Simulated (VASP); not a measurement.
# Hf2S (P6_3/mmc) in VASP: a series of runs

Runs on Hf2S. Level: PBE. Tasks: single point.

Program: VASP 6.6.1. These are calculated values, not measurements. Logs are shortened: lines on timing, memory, paths and dates and some standing lists are left out, and cuts for length are marked.

## (1) Starting point

The structure is hexagonal, space group P6_3/mmc (No. 194). The conventional cell has a = 3.374 Å, b = 3.374 Å, c = 11.717 Å, α = 90.00°, β = 90.00°, γ = 120.00°. Hf (site symmetry 3m) has 3 S at 2.62 Å as nearest neighbours. Around S (site symmetry -6m2) lie 6 Hf at 2.62 Å.

The cell comes from a database or a generator and needn't be the stable form of this composition.

## (2) Single point, PBE

INCAR reads:

```
SYSTEM = Hf2S
PREC = Accurate
ENCUT = 460
EDIFF = 1E-6
ISMEAR = 0
SIGMA = 0.05
LREAL = Auto
LASPH = .TRUE.
NELM = 100
ALGO = Normal
ISIF = 2
LWAVE = .FALSE.
LCHARG = .FALSE.
GGA = PE
ADDGRID = .FALSE.
```

KPOINTS reads:

```
Automatic mesh
0
G
  6 6 2
  0 0 0
```

POSCAR reads:

```
Hf2S
1.0
    3.3742737662      0.0000000000      0.0000000000
   -1.6871368831      2.9222068008      0.0000000000
    0.0000000000      0.0000000000     11.7174070300
Hf S
4 2
Direct
    0.3333333333      0.6666666667      0.1001883600
    0.6666666667      0.3333333333      0.6001883600
    0.3333333333      0.6666666667      0.3998116400
    0.6666666667      0.3333333333      0.8998116400
    0.0000000000      0.0000000000      0.2500000000
    0.0000000000      0.0000000000      0.7500000000
```

Potentials or basis: VASP PAW PBE potentials, release 64 (Hf_pv, S).

The run is started by

```console
$ cat potpaw_PBE.64/Hf_pv/POTCAR potpaw_PBE.64/S/POTCAR > POTCAR
$ mpirun -np 1 vasp_std > vasp.out
```

OUTCAR:

```text
SYSTEM = Hf2S
   PREC = Accurate
   ENCUT = 460
   EDIFF = 1E-6
   ISMEAR = 0
   LREAL = Auto
   LASPH = .TRUE.
   NELM = 100
   ISIF = 2
   GGA = PE

 Found     14 irreducible k-points:

 Following reciprocal coordinates:
            Coordinates               Weight
  0.000000  0.000000  0.000000      1.000000
  0.166667 -0.000000  0.000000      6.000000
  0.333333 -0.000000  0.000000      6.000000
  0.500000 -0.000000  0.000000      3.000000
  0.166667  0.166667  0.000000      6.000000
  0.333333  0.166667  0.000000     12.000000
   k-points           NKPTS =     14   k-points in BZ     NKDIM =     14   number of bands    NBANDS=     31
   number of dos      NEDOS =    301   number of ions     NIONS =      6
   total plane-waves  NPLWV =  48384
   dimension x,y,z NGX =    24 NGY =   24 NGZ =   84
   dimension x,y,z NGXF=    48 NGYF=   48 NGZF=  168
   ions per type =               4   2
   NGX,Y,Z   is equivalent  to a cutoff of  11.82, 11.82, 11.92 a.u.
   NGXF,Y,Z  is equivalent  to a cutoff of  23.65, 23.65, 23.84 a.u.
 SYSTEM =  Hf2S
   PREC   = accura    normal or accurate (medium, high low for compatibility)
   ISTART =      0    job   : 0-new  1-cont  2-samecut
   ICHARG =      2    charge: 1-file 2-atom 10-const
   ISPIN  =      1    spin polarized calculation?
   LNONCOLLINEAR =      F non collinear calculations
   LSORBIT =      F    spin-orbit coupling
   LASPH  =      T    aspherical Exc in radial PAW
   ENCUT  =  460.0 eV  33.81 Ry    5.81 a.u.   5.90  5.90 20.49*2*pi/ulx,y,z
   NELM   =    100;   NELMIN=  2; NELMDL= -5     # of ELM steps
   EDIFF  = 0.1E-05   stopping-criterion for ELM
   LREAL  =      T    real-space projection
   EDIFFG = 0.1E-04   stopping-criterion for IOM
   NSW    =      0    number of steps for IOM
   IBRION =     -1    ionic relax: 0-MD 1-quasi-New 2-CG
   NFREE  =      0    steps in history (QN), initial steepest desc. (CG)
   ISIF   =      2    stress and relaxation
   ISYM   =      2    0-nonsym 1-usesym 2-fastsym
   POTIM  = 0.5000    time-step for ionic-motion
   TEBEG  =    0.0;   TEEND  =   0.0 temperature during run
   PSTRESS=    0.0 pullay stress
   NELECT =      52.0000    total number of electrons
   NUPDOWN=      -1.0000    fix difference up-down
   EMIN   =  10.00;   EMAX   =-10.00  energy-range for DOS
   EFERMI =   0.00;   METHOD = LEGACY
   ISMEAR =     0;   SIGMA  =   0.05  broadening in eV -4-tet -1-fermi 0-gaus
   EFERMI_NEDOS =   21; number of points for ismear=-14 and -15
   IALGO  =     38    algorithm
   IMIX   =      4    mixing-type and parameters
     AMIX     =   0.40;   BMIX     =  1.00
     AMIX_MAG =   1.60;   BMIX_MAG =  1.00
  volume/ion in A,a.u.               =      19.26       129.95
  Fermi-wavevector in a.u.,A,eV,Ry     =   1.254590  2.370831 21.415503  1.573995
  Thomas-Fermi vector in A             =   2.388387
   LORBIT       =      0    0 simple, 1 ext, 2 COOP (PROOUT), +10 PAW based schemes
   GGA     = PE    functional components
   LHFCALC =     F    Hartree Fock is set to
   AEXX    =    0.0000 exact exchange contribution
   IVDW    =     0    specifies the selected vdW correction
   LEPSILON=     F    determine dielectric tensor
   LRPA    =     F    only Hartree local field effects (RPA)
 non-spin polarized calculation
 Gauss-broadening in eV      SIGMA  =   0.05
  energy-cutoff  :      460.00
  volume of cell :      115.54
 maximum number of plane-waves:      2622
 NGX is ok and might be reduce to    24
   NGX = 11   NGY = 11   NGZ = 41

 number of electron      52.0000010 magnetization

 Free energy of the ion-electron system (eV)
  ---------------------------------------------------
  ext. energy  EPLUGINS =         0.00000000
  ---------------------------------------------------
  free energy    TOTEN  =       -54.14205143 eV

  energy without entropy =      -54.13738276  energy(sigma->0) =      -54.13971709

 E-fermi :   6.3667     XC(G=0): -11.3859

 val. band max:        6.3201233404   @ k =   0.1667  -0.0000   0.0000
 cond. band min:       6.3790712702   @ k =   0.1667  -0.0000   0.0000
 fundamental gap:      0.0589479298
 Fermi energy:         6.3666753947

 k-point     1 :       0.0000    0.0000    0.0000
  band No.  band energies     occupation
      1     -24.8648      2.00000
      2     -24.7494      2.00000
      3     -24.4113      2.00000
      4     -24.3374      2.00000
      5     -24.3374      2.00000
      6     -24.3282      2.00000
[... 23 lines left out ...]
     30       7.2468      0.00000
     31       7.2468      0.00000

 k-point     2 :       0.1667   -0.0000    0.0000
  band No.  band energies     occupation
      1     -24.8286      2.00000
      2     -24.7229      2.00000
      3     -24.5145      2.00000
      4     -24.4575      2.00000
      5     -24.3666      2.00000
      6     -24.3570      2.00000
[... 23 lines left out ...]
     30       7.6236      0.00000
     31       8.1241      0.00000

 k-point     3 :       0.3333   -0.0000    0.0000
  band No.  band energies     occupation
      1     -24.7728      2.00000
      2     -24.6985      2.00000
      3     -24.6844      2.00000
      4     -24.6402      2.00000
      5     -24.4621      2.00000
      6     -24.4217      2.00000
[... 23 lines left out ...]
     30       8.2385      0.00000
     31       8.6807      0.00000

 k-point     4 :       0.5000   -0.0000    0.0000
  band No.  band energies     occupation
      1     -24.7752      2.00000
      2     -24.7663      2.00000
      3     -24.7328      2.00000
      4     -24.7128      2.00000
      5     -24.4569      2.00000
      6     -24.4482      2.00000
[... 23 lines left out ...]
     30       8.9124      0.00000
     31       9.7250      0.00000

 k-point     5 :       0.1667    0.1667    0.0000
  band No.  band energies     occupation
      1     -24.7789      2.00000
      2     -24.6942      2.00000
      3     -24.6216      2.00000
      4     -24.5706      2.00000
      5     -24.4900      2.00000
      6     -24.4634      2.00000
[... 23 lines left out ...]
     30       7.5268      0.00000
     31       8.2161      0.00000

 k-point     6 :       0.3333    0.1667    0.0000
  band No.  band energies     occupation
      1     -24.7514      2.00000
      2     -24.7186      2.00000
      3     -24.6993      2.00000
      4     -24.6716      2.00000
      5     -24.5498      2.00000
      6     -24.5144      2.00000
[... 23 lines left out ...]
     30       8.2982      0.00000
     31       9.2020      0.00000

 [... further k-points ...]

------------------------ aborting loop because EDIFF is reached ----------------------------------------

  FORCE on cell =-STRESS in cart. coord.  units (eV):
  Direction    XX          YY          ZZ          XY          YZ          ZX
  --------------------------------------------------------------------------------------
  -------------------------------------------------------------------------------------
  Total        0.9567777      0.9567777      1.2837923      0.0000000      0.0000000      0.0000000
  in kB       13.2677973     13.2677973     17.8025639      0.0000000      0.0000000      0.0000000
  external PRESSURE =      14.7793862 kB  Pullay stress =       0.0000000 kB

 VOLUME and BASIS-vectors are now :
 -----------------------------------------------------------------------------
  energy-cutoff  :      460.00
  volume of cell :      115.54
      direct lattice vectors                 reciprocal lattice vectors
     3.374273766  0.000000000  0.000000000     0.296360067  0.171103565  0.000000000
    -1.687136883  2.922206801  0.000000000     0.000000000  0.342207129  0.000000000
     0.000000000  0.000000000 11.717407030     0.000000000  0.000000000  0.085343114

 POSITION                                       TOTAL-FORCE (eV/Angst)
 -----------------------------------------------------------------------------------
     -0.00000      1.94814      1.17395        -0.000000     -0.000000      0.136532
      1.68714      0.97407      7.03265         0.000000      0.000000      0.136532
     -0.00000      1.94814      4.68476        -0.000000      0.000000     -0.136532
      1.68714      0.97407     10.54346         0.000000     -0.000000     -0.136532
      0.00000      0.00000      2.92935        -0.000000      0.000000      0.000000
      0.00000      0.00000      8.78806        -0.000000      0.000000     -0.000000
 -----------------------------------------------------------------------------------
    total drift:                                0.000000     -0.000000      0.000000

  FREE ENERGIE OF THE ION-ELECTRON SYSTEM (eV)
  ---------------------------------------------------
  free  energy   TOTEN  =       -54.1420514260 eV

  energy  without entropy=      -54.1373827587  energy(sigma->0) =      -54.13971709
```

OSZICAR:

```text
N       E                     dE             d eps       ncg     rms          rms(c)
DAV:   1     0.240632426870E+03    0.24063E+03   -0.26765E+04   876   0.146E+03
DAV:   2    -0.369609899606E+02   -0.27759E+03   -0.27107E+03  1022   0.354E+02
DAV:   3    -0.559748572793E+02   -0.19014E+02   -0.18742E+02  1128   0.606E+01
DAV:   4    -0.563599842162E+02   -0.38513E+00   -0.38185E+00  1072   0.975E+00
DAV:   5    -0.563691427303E+02   -0.91585E-02   -0.91506E-02  1107   0.129E+00    0.982E+01
DAV:   6    -0.545708720656E+02    0.17983E+01   -0.31713E+00   997   0.842E+00    0.589E+01
DAV:   7    -0.542045359982E+02    0.36634E+00   -0.31892E+00   938   0.859E+00    0.530E+00
DAV:   8    -0.541428594097E+02    0.61677E-01   -0.47401E-01  1008   0.319E+00    0.155E+00
DAV:   9    -0.541424810051E+02    0.37840E-03   -0.18964E-02  1084   0.710E-01    0.762E-01
DAV:  10    -0.541420505674E+02    0.43044E-03   -0.28440E-03  1036   0.262E-01    0.283E-01
DAV:  11    -0.541420575567E+02   -0.69893E-05   -0.23629E-04  1107   0.730E-02    0.105E-01
DAV:  12    -0.541420513130E+02    0.62438E-05   -0.11609E-05  1051   0.185E-02    0.185E-02
DAV:  13    -0.541420514260E+02   -0.11305E-06   -0.29518E-06   801   0.903E-03
   1 F= -.54142051E+02 E0= -.54139717E+02  d E =-.466867E-02
```

It took 29 s on 1 thread of Intel Xeon 6975P-C (Granite Rapids), shared host; peak memory 0.21 GiB.

The run converged, but some of its settings lie outside the range that counts as converged, so its numbers aren't taken as properties of the crystal.

Results:

```yaml
Free_energy: -54.1421 eV
Pressure: 1.5 GPa
Largest_force: 0.137 eV/Å
Band_gap_on_the_k_mesh: none (metal or under the smearing width)
```

## (3) Single point, PBE

INCAR is that of step 2.

KPOINTS is that of step 2.

POSCAR reads:

```
Hf2S
1.0
    3.3742737662      0.0000000000      0.0000000000
   -1.6871368831      2.9222068008      0.0000000000
    0.0000000000      0.0000000000     11.7174070300
Hf S
4 2
Direct
    0.3555060000      0.6688590000      0.1034750000
    0.6573870000      0.3432080000      0.6028070000
    0.3438500000      0.6704770000      0.3966400000
    0.6662110000      0.3415440000      0.9034230000
   -0.0096370000      0.0119550000      0.2488950000
   -0.0151330000     -0.0048440000      0.7528780000
```

Potentials or basis: VASP PAW PBE potentials, release 64 (Hf_pv, S).

The run is started by

```console
$ cat potpaw_PBE.64/Hf_pv/POTCAR potpaw_PBE.64/S/POTCAR > POTCAR
$ mpirun -np 1 vasp_std > vasp.out
```

OUTCAR:

```text
SYSTEM = Hf2S
   PREC = Accurate
   ENCUT = 460
   EDIFF = 1E-6
   ISMEAR = 0
   LREAL = Auto
   LASPH = .TRUE.
   NELM = 100
   ISIF = 2
   GGA = PE

 Found     40 irreducible k-points:

 Following reciprocal coordinates:
            Coordinates               Weight
  0.000000  0.000000  0.000000      1.000000
  0.166667 -0.000000  0.000000      2.000000
  0.000000  0.166667  0.000000      2.000000
 -0.166667  0.166667  0.000000      2.000000
  0.333333 -0.000000  0.000000      2.000000
[... 286 lines left out ...]
  -------------------------------------------------------------------------------------
  Total        0.8601068      1.3945525      1.5126964      0.0969605      0.0678263      0.0617190
  in kB       11.9272468     19.3384950     20.9768160      1.3445674      0.9405582      0.8558684
  external PRESSURE =      17.4141859 kB  Pullay stress =       0.0000000 kB

 VOLUME and BASIS-vectors are now :
 -----------------------------------------------------------------------------
  energy-cutoff  :      460.00
  volume of cell :      115.54
      direct lattice vectors                 reciprocal lattice vectors
     3.374273766  0.000000000  0.000000000     0.296360067  0.171103565  0.000000000
    -1.687136883  2.922206801  0.000000000     0.000000000  0.342207129  0.000000000
     0.000000000  0.000000000 11.717407030     0.000000000  0.000000000  0.085343114

 POSITION                                       TOTAL-FORCE (eV/Angst)
 -----------------------------------------------------------------------------------
      0.07112      1.95454      1.21246        -0.682528      0.088994     -0.215480
      1.63916      1.00292      7.06333         0.155294     -0.188736     -0.120820
      0.02906      1.95927      4.64759        -0.420408      0.089344      0.417098
      1.67175      0.99806     10.58578         0.076669     -0.170914     -0.329133
      3.32159      0.03493      2.91640         0.753986     -0.107255      0.263863
      1.64425      2.90805      8.82178         0.116988      0.288567     -0.015528
 -----------------------------------------------------------------------------------
    total drift:                               -0.000575      0.000734     -0.002800

  FREE ENERGIE OF THE ION-ELECTRON SYSTEM (eV)
  ---------------------------------------------------
  free  energy   TOTEN  =       -54.0594702801 eV

  energy  without entropy=      -54.0558275939  energy(sigma->0) =      -54.05764894
```

Run time: 86 s. Hardware: 1 thread of Intel Xeon 6975P-C (Granite Rapids), shared host; peak memory 0.25 GiB.

These settings aren't checked as converged: the numbers below hold their error.

What came out:

```
Free energy            : -54.0595 eV
Pressure               : 1.7 GPa
Largest force          : 0.806 eV/Å
Band gap on the k mesh : none (metal or under the smearing width)
```
